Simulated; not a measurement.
A vibration from a frozen displacement in BaF2

All numbers below come from an electronic-structure code, DFT r2SCAN, scalar-relativistic, plane waves, PAW. Cutoff 500 eV, Γ-centred 6×6×6 k-points, Gaussian smearing of 0.05 eV. Spin–orbit coupling is left out, which matters for the heavy elements here. No spin polarisation. Energies are free energies at this smearing, counted from the undisturbed cell; pressure is positive in compression.

Reference structure (as given, not relaxed at this level; it stands at -0.2 GPa):

```
CELL_PARAMETERS angstrom
0.00000 3.10005 3.10005
3.10005 0.00000 3.10005
3.10005 3.10005 0.00000
ATOMIC_POSITIONS crystal
Ba 0.00000 0.00000 0.00000
F 0.25000 0.25000 0.25000
F 0.75000 0.75000 0.75000
```

Every F atom is moved by x along the Cartesian unit vector (0.707, -0.707, 0.000); the cell and all other atoms stay fixed. The cell's volume is 59.58 Å³; the moved atoms weigh 37.997 u together and the others 137.327 u. Some rows repeat others by symmetry and weren't run.

```
  x (Å)  ΔE (meV/cell) total force on the moved atoms along the move (eV/Å) pressure (GPa)
-0.1000          18.65                                                0.3767          0.0734
-0.0875          14.25                                                0.3281          0.0192
-0.0750          10.45                                                0.2803         -0.0277
-0.0625           7.24                                                0.2328         -0.0674
-0.0500           4.63                                                0.1855         -0.0999
-0.0375           2.60                                                0.1389         -0.1251
-0.0250           1.16                                                0.0925         -0.1431
-0.0125           0.29                                                0.0461         -0.1539
 0.0000           0.00                                                0.0000         -0.1575
 0.0125           0.29                                               -0.0461         -0.1539
 0.0250           1.16                                               -0.0925         -0.1431
 0.0375           2.60                                               -0.1389         -0.1251
 0.0500           4.63                                               -0.1855         -0.0999
 0.0625           7.24                                               -0.2328         -0.0674
 0.0750          10.45                                               -0.2803         -0.0277
 0.0875          14.25                                               -0.3281          0.0192
 0.1000          18.65                                               -0.3767          0.0734
```

Q: What frequency belongs to this motion?

A: The force constant is k = −dF/dx = 3.688 eV/Å², from the parabola through x = -0.0125, 0 and 0.0125. In every cell the moved atoms swing against the rest, so the mass is μ = m₁m₂/(m₁ + m₂) = 29.762 u, and ν̃ = 521.5 cm⁻¹ × √(|k|/μ) = 184 cm⁻¹. To first order in x, and within 1 %, the force on every atom lies along the move and, within each of the two groups, in proportion to the atom's mass, so this is itself a mode at the zone centre of this cell, taken without macroscopic field (the transverse frequency in a polar insulator).

Q: How far does the harmonic law reach?

A: At x = -0.100 Å, kx²/2 = 18.44 meV against the computed 18.65 meV (+1.2 %): the well is still close to harmonic there.

Time and hardware: 9 of the runs behind this (r2SCAN single point; inputs of 3 atoms) needed 3.7 to 15 s of wall time each (median 8.6 s), on one thread of Arm Neoverse V1 or virtual AMD Turin (Zen 5). Launch command: `dft run input.yaml --threads 1 --pin off --max-ram 2560MiB --backend cpu --events-out ev --progress --plain --runs-dir out`. The hosts were shared with other jobs. The program was a development build.
